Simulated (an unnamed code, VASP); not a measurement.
# InAs in two plane-wave programs, part 2 of 2

Wanted: the spread between two codes on one cell, functional and k mesh. The cell is taken from a series of runs on this material, whose earlier steps may have relaxed, scaled, displaced or heated it; both programs get it as it stands.

VASP 6.6.1 and the unnamed code.

So far: Starting point; VASP: zone-centre phonons, PBEsol.

## Step 2: VASP: zone-centre phonons, PBEsol (continued)

Level of this step: PBEsol; plane waves and PAW (As, In_d) (VASP).

Numbers of over 12 decimals in the logs are rounded to 6 here.

Parts of OUTCAR (step 2):

```text
ion  position               nearest neighbor table
   1  0.750  0.750  0.750-   2 2.61   2 2.61   2 2.61   2 2.61
   2  1.000  1.000  0.000-   1 2.61   1 2.61   1 2.61   1 2.61

  LATTYP: Found a body centered tetragonal cell.
 ALAT       =     4.1322176552
 C/A-ratio  =     1.5374166722

 Subroutine GETGRP returns: Found  8 space group operations
 (whereof  2 operations were pure point group operations)

The static configuration has the point symmetry C_1h.
 The point group associated with its full space group is D_2d.

   k-points           NKPTS =   1728   k-points in BZ     NKDIM =   1728   number of bands    NBANDS=     15

   dimension x,y,z NGX =    32 NGY =   32 NGZ =   30
   dimension x,y,z NGXF=    64 NGYF=   64 NGZF=   60

   ENCUT  =  500.0 eV  36.75 Ry    6.06 a.u.   7.87  7.87  7.53*2*pi/ulx,y,z

   NELECT =      18.0000    total number of electrons

 k-points in reciprocal lattice and weights: Points of the shifted mesh
   0.04166667  0.04166667  0.04166667       0.001
   0.04166667  0.04166667  0.12500000       0.001
   0.04166667  0.04166667  0.20833333       0.001
   0.04166667  0.04166667  0.29166667       0.001
   0.04166667  0.04166667  0.37500000       0.001
   0.04166667  0.04166667  0.45833333       0.001
   0.04166667  0.04166667  0.54166667       0.001
   0.04166667  0.04166667  0.62500000       0.001
   0.04166667  0.04166667  0.70833333       0.001
[...]
0.95833333  0.95833333  0.87500000       0.001
   0.95833333  0.95833333  0.95833333       0.001

 average (electrostatic) potential at core
       1 -49.3210       2 -96.2698

  Total        1.1638713      1.1638713      0.0337046      0.0000000      0.0000000     -0.0000000
  in kB       34.3798823     34.3798823      0.9956085      0.0000000      0.0000000     -0.0000000
  external PRESSURE =      23.2517910 kB  Pullay stress =       0.0000000 kB

  energy-cutoff  :      500.00
  volume of cell :       54.24
      direct lattice vectors                 reciprocal lattice vectors
     0.000000000  2.921919125  3.176470158    -0.171120410  0.171120410  0.157407429
     2.921919125  0.000000000  3.176470158     0.171120410 -0.171120410  0.157407429
     2.921919125  2.921919125  0.000000000     0.171120410  0.171120410 -0.157407429

 POSITION                                       TOTAL-FORCE (eV/Angst)
 -----------------------------------------------------------------------------------
      4.38285      4.38285      4.76458        -0.000000     -0.000000     -0.000000
      2.92189      2.92189      6.35282         0.000000      0.000000      0.000000
 -----------------------------------------------------------------------------------
    total drift:                                0.000003      0.000003      0.000003

 Eigenvectors and eigenvalues of the dynamical matrix
 ----------------------------------------------------

   1 f  =    6.740349 THz    42.350861 2PiTHz  224.833837 cm-1    27.875830 meV
             X         Y         Z           dx          dy          dz
      4.382855  4.382855  4.764584    -0.000000   -0.000000   -0.778477
      2.921895  2.921895  6.352819    -0.000000    0.000000    0.627673

   2 f  =    6.471615 THz    40.662359 2PiTHz  215.869854 cm-1    26.764439 meV
             X         Y         Z           dx          dy          dz
      4.382855  4.382855  4.764584    -0.000000    0.778326   -0.000000
      2.921895  2.921895  6.352819     0.000000   -0.627860    0.000000

   3 f  =    6.471615 THz    40.662359 2PiTHz  215.869854 cm-1    26.764439 meV
             X         Y         Z           dx          dy          dz
      4.382855  4.382855  4.764584     0.778326    0.000000   -0.000000
      2.921895  2.921895  6.352819    -0.627860   -0.000000    0.000000

   4 f/i=    0.004333 THz     0.027227 2PiTHz    0.144542 cm-1     0.017921 meV
             X         Y         Z           dx          dy          dz
      4.382855  4.382855  4.764584     0.554912    0.293736   -0.000000
      2.921895  2.921895  6.352819     0.687897    0.364130   -0.000000

   5 f/i=    0.004333 THz     0.027227 2PiTHz    0.144542 cm-1     0.017921 meV
             X         Y         Z           dx          dy          dz
      4.382855  4.382855  4.764584    -0.293736    0.554912   -0.000000
      2.921895  2.921895  6.352819    -0.364130    0.687897   -0.000000

   6 f/i=    0.006127 THz     0.038499 2PiTHz    0.204382 cm-1     0.025340 meV
             X         Y         Z           dx          dy          dz
      4.382855  4.382855  4.764584    -0.000000    0.000000    0.627673
      2.921895  2.921895  6.352819    -0.000000    0.000000    0.778477

 ELASTIC MODULI CONTR FROM IONIC RELAXATION (kBar)
 Direction    XX          YY          ZZ          XY          YZ          ZX
 --------------------------------------------------------------------------------
 XX           0.0000      0.0000      0.0000      0.0000      0.0000      0.0000
 YY           0.0000      0.0000      0.0000      0.0000      0.0000      0.0000
 ZZ           0.0000      0.0000      0.0000      0.0000      0.0000      0.0000
 XY           0.0000      0.0000      0.0000   -287.9387      0.0000     -0.0000
 YZ           0.0000      0.0000      0.0000      0.0000   -302.6723      0.0000
 ZX           0.0000      0.0000      0.0000     -0.0000      0.0000   -302.8487
 --------------------------------------------------------------------------------
```

## Step 3: unnamed code: zone-centre phonons, PBEsol

The unnamed code runs on its PAW soft_1 files.

The same cell, functional, mesh and smearing now go to the unnamed code, which takes its cutoff from its data sets.

Input file input.yaml:

```yaml
crystal:
  lattice:
    - [0.0, 2.9219191253, 3.176470158]
    - [2.9219191253, 0.0, 3.176470158]
    - [2.9219191253, 2.9219191253, 0.0]
  atoms:
    - { symbol: As, position: [0.749980859, 0.749980859, 0.7500108838] }
    - { symbol: In, position: [1.9141e-05, 1.9141e-05, -1.08838e-05] }
kpoints:
  mp_grid: { grid: [12, 12, 12], shift: [0.5, 0.5, 0.5] }
hamiltonian:
  xc: pbesol
  pseudopotentials: { kind: paw, paw: { folder: soft_1 }, xc_functional: pbe }
scf:
  occupations: { method: gaussian, width: 0.015 }
output:
  eigenvalues: true
phonons:
  method: dfpt
```

The run is started by

```bash
dft run input.yaml --threads 4 --pin off --max-ram 10240MiB --backend cpu --events-out ev --progress --plain --runs-dir out
```

The log of the run:

```text
Warning: the atoms were moved onto the symmetric positions of the space group found under crystal.symmetry.tolerance 1.0e-5 (fractional; no operation is sought that the atoms, as they stand in a round, miss by more than twice it, and no atom is moved by as much as it), and the run uses the moved positions. Before a round's move an operation carried an atom to 6.82e-5 Å from where it should land, the largest such dist [...]
Warning: crystal.symmetry: narrowed to the stabiliser of the k-point mesh — unitary ops 4 → 2; excluded 2 operations that carry a point of the 12×12×12 mesh (shift [0.5, 0.5, 0.5]) off the mesh (the run samples exactly the mesh kpoints.mp_grid names, as under crystal.symmetry.detect: false, and its converged state has the mesh's symmetry, not the crystal's; ε∞, the Born charges and the force constants of a linear response (`dielectric:` by the response, `phonons.method: dfpt`) are averaged over those of the crystal's operations that the state keeps within a tolerance, where `mesh_tensors`, `unaveraged_element` or `gamma_mean_max_change_ev_ang2` stands beside them; [rest of the remark cut]
Engine: dft, aarch64-unknown-linux-gnu
Pseudopotentials: kind: paw
Pseudopotential: As, paw, valence charge 15, recommended cutoff 420 eV (normal), soft_1/As.paw
Pseudopotential: In, paw, valence charge 13, recommended cutoff 420 eV (normal), soft_1/In.paw
Functional definition: PBEsol
  exchange = pbesol_x
  correlation = pbesol_c
Crystal: 2 atoms, lattice volume = 54.239 Å³
Basis set: ecut = 420 eV, 1079 PW (Γ), exchange–correlation on 60×60×60 points (8 copies of the dense FFT grid, shifted against one another)
Bands: 18, of which v1, the nominal top of the filled ones, is band 14 counted from 1 (13 counted from 0)
Symmetry: 2 space group operations
k-points: 864 of 1728 (irreducible under 1 space group operation, time reversal used)
Non-local potential: As, projectors of the file, l = 0: 2, l = 1: 2, l = 2: 3, l = 3: 1
Non-local potential: In, projectors of the file, l = 0: 2, l = 1: 2, l = 2: 2, l = 3: 1
PAW form: soft (Blöchl's): semilocal exchange-correlation on the pseudo side does not see the compensation charge
PAW frozen core: As, regenerated for the run's functional, and the local potential with it (the file was generated under x = pbe(κ = 0.804, μ = 0.219515), c = pbe(β = 0.066725))
PAW frozen core: In, regenerated for the run's functional, and the local potential with it (the file was generated under x = pbe(κ = 0.804, μ = 0.219515), c = pbe(β = 0.066725))
PAW one-centre angular grid: As, 590 points (default); XC on 64 Gauss nodes
PAW one-centre angular grid: In, 590 points (default); XC on 64 Gauss nodes
Initial density: superposition of atomic densities (chi_scale 0.1, normalization cell, long waves kept (reshape's long-wave potential 0.00 eV rms))
Initial wavefunctions: pseudopotential atomic-orbital guess
Functional: x = pbesol(κ = 0.804, μ = 0.123457), c = pbesol(β = 0.046)
SCF iter   1: F=—  HF=-10338.945615 eV  |F-HF|=—  |Δ(HF+E_count)|=         —  Δρ=2.92e-2  dr2=3.73e-1  ethr=3.10e-3  ⟨swp⟩=6.0  Hψ=78441  notcnv=0
preconditioner: auto → none  [insulator: Δε(μ)=0.359 eV  Ē_g=14.742 eV  σ=0.015 eV  W_gap=1.00  n_scr=14 (ndim 8)  ℏωp=21.4 eV  f_vac=0.005  D(μ)=0.00/eV (n_scr^D=0)  ε∞_Penn≈3.1]
SCF iter   2: F=—  HF=-10338.865094 eV  |F-HF|=—  |Δ(HF+E_count)|=   8.05e-2  Δρ=1.33e-2  dr2=6.78e-2  ethr=1.33e-3  ⟨swp⟩=2.0  Hψ=25920  notcnv=0
SCF iter   3: F=—  HF=-10338.853915 eV  |F-HF|=—  |Δ(HF+E_count)|=   1.12e-2  Δρ=2.16e-3  dr2=5.72e-3  ethr=2.42e-4  ⟨swp⟩=3.0  Hψ=27242  notcnv=0
SCF iter   4: F=—  HF=-10338.851735 eV  |F-HF|=—  |Δ(HF+E_count)|=   2.18e-3  Δρ=6.43e-4  dr2=1.06e-4  ethr=2.04e-5  ⟨swp⟩=3.0  Hψ=33963  notcnv=0
SCF iter   5: F=—  HF=-10338.851765 eV  |F-HF|=—  |Δ(HF+E_count)|=   2.97e-5  Δρ=1.93e-4  dr2=7.11e-6  ethr=3.77e-7  ⟨swp⟩=3.0  Hψ=30894  notcnv=0
SCF iter   6: F=—  HF=-10338.851773 eV  |F-HF|=—  |Δ(HF+E_count)|=   7.54e-6  Δρ=1.32e-5  dr2=6.11e-8  ethr=2.54e-8  ⟨swp⟩=2.0  Hψ=18308  notcnv=0
SCF iter   7: F=—  HF=-10338.851773 eV  |F-HF|=—  |Δ(HF+E_count)|=   2.04e-7  Δρ=3.47e-6  dr2=5.56e-9  ethr=2.18e-10  ⟨swp⟩=2.0  Hψ=23389  notcnv=0
SCF iter   8: F=—  HF=-10338.851773 eV  |F-HF|=—  |Δ(HF+E_count)|=   2.63e-9  Δρ=6.97e-7  dr2=1.82e-10  ethr=1.99e-11  ⟨swp⟩=2.0  Hψ=27648  notcnv=0
SCF iter   9: F=-10338.851773 eV  HF=-10338.851773 eV  |F-HF|=1.09e-11  |Δ(HF+E_count)|=  2.73e-10  Δρ=1.19e-7  dr2=7.73e-12  ethr=1.00e-12  ⟨swp⟩=6.0  Hψ=70301  notcnv=0
SCF 1 converged in 9 iterations: F = -10338.851773 eV  dr2 = 7.73e-12
  greatest PAW one-centre occupation: 0.999 electrons in one spin orbital (limit 2), on the As atom at site 0 (counted from 0), in its partial waves of l = 2
DFPT response loops at Γ: preconditioner auto → none (the input reference at scf.mixing.eps_inf says where Resta's filter doesn't serve); β = 0.50; Broyden in place of MSR1
SCF converged after 9 iterations
Free energy (F): -10338.851773 eV
Harris-Foulkes:  -10338.851773 eV  (|F-HF|=1.09e-11)
Internal energy: -10338.851773 eV  (E = F + TS)
E sigma→0 (E₀):  -10338.851773 eV
Fermi energy:    8.075541 eV
--- Per-component energies (eV) ---
  E_band       = -314.455577
  E_kinetic    = 317.745908
  E_local      = -3448.167027  (includes V_loc(G=0)·N_el)
  E_nonlocal   = -63.420289
  E_hartree    = 1717.169043
  E_xc         = -211.901947
  E_vxc        = -163.696206  (∫ρ·V_xc dr)
  E_paw        = -6109.591221  (= ΣΔE_a)
  E_vpaw       = -391.256092  (= ΣTr[D̂ρ^β])
  E_aug_tail   = 0.000136  (compensation charges beyond the density's cutoff)
  E_ewald      = -2541.888710
  E_core_change = 1.202334  (= ΣΔE_core)
  E_smearing   = -0.000000  (= −TS)
  E_closure    = 0.000000  (closes the sum)
  Σ components = -10338.851773   (vs F -10338.851773, Δ=0.00e0)
--- Band table (eV; the first three rows and the last of 864) ---
  k-point 0: bands = [... 10 lower, -4.1907, 7.0493, 7.5983, 7.9205, 8.2306, 11.6244, 11.6889, 11.8672]
  k-point 1: bands = [... 10 lower, -4.0858, 6.2411, 7.2337, 7.8887, 8.8606, 11.4346, 11.7881, 12.3102]
  k-point 2: bands = [... 10 lower, -3.8428, 5.0104, 6.9594, 7.7185, 9.1617, 11.6479, 12.1077, 12.8185]
  k-point 863: bands = [... 10 lower, -2.6633, 1.9175, 6.4157, 6.9424, 8.7771, 12.3290, 12.6456, 14.6699]
--- Phonons (Γ-DFPT): 4 representative perturbations + reference, on 864 of 1728 k-points (Σ response iterations 12) ---
  k mesh reduced under 1 symmetry operation, with k and −k counted as one. Each operation leaves every solved perturbation unchanged. A smaller set is not used because it would not reduce the number of displacements times k-points to solve
  ASR residual: 5.643e-5 → 0.000e0 eV/Å²; symmetrization residual: 1.952e-5 eV/Å²
  The mean over the crystal's operations that its state keeps, some of which do not keep the k mesh, moved the zone centre's force constants by up to 3.620e-3 eV/Å²
  ASR residual per site (eV/Å²): 1.75e-5 5.64e-5
  Γ frequencies (cm⁻¹): 0.00 0.00 0.00 215.50 215.59 224.52
  non-analytic LO–TO correction: not included (Born effective charges unavailable; polar crystals: no LO–TO splitting at Γ)
```

Wall time 2.9 min (4 threads of Arm Neoverse N1, shared host); peak memory 2.4 GiB.

## Step 4: Side by side

Known differences besides the potentials themselves: the data sets hold 28 valence electrons in the unnamed code (on its PAW soft_1 files) and 18 in VASP; the cutoff is 420 eV in the unnamed code and 500 eV in VASP; the unnamed code makes its cores anew for this functional, VASP keeps those of its PBE data sets. Total energies have different zeros and are not compared.

Both answers:

```
                  quantity  unnamed  VASP  difference
optical mode 1 to 2 (cm⁻¹)   215.5  215.9     -0.17 %
     optical mode 3 (cm⁻¹)   224.5  224.8     -0.14 %
```

Modes are paired by rising frequency, not by their patterns, so a pair may set unlike modes beside each other; they are those without the splitting of longitudinal modes.

## Step 5: Outcome

| Quantity | Value |
| --- | --- |
| r.m.s. difference of the optical zone-centre modes, each program's sorted by frequency (zone-centre phonons, PBEsol) | 0.32 cm⁻¹ |

The r.m.s. difference of the optical zone-centre modes, each program's sorted by frequency is 0.32 cm⁻¹ (zone-centre phonons, PBEsol). The data sets hold unlike numbers of valence electrons (28 in the unnamed code and 18 in VASP), so part of the differences may come from the potentials. Such differences can come from data sets, numerical settings and the points named under the comparisons, not from the functional's error against experiment.

[Lines on the potential files, build, host, timing and source positions are cut from VASP's logs without a mark.]

[Logs are printed without paths, hosts, clocks, repeated set-up lines and the standing remarks that a program may print on its own settings, such as how far it seeks lower states.]

[Hosts, paths, dates, database ids (printed as entryN), source tags and the programs' standing remarks are cut or masked in the printed files.]

[VASP runs that did not converge can be left out without a line of their own.]
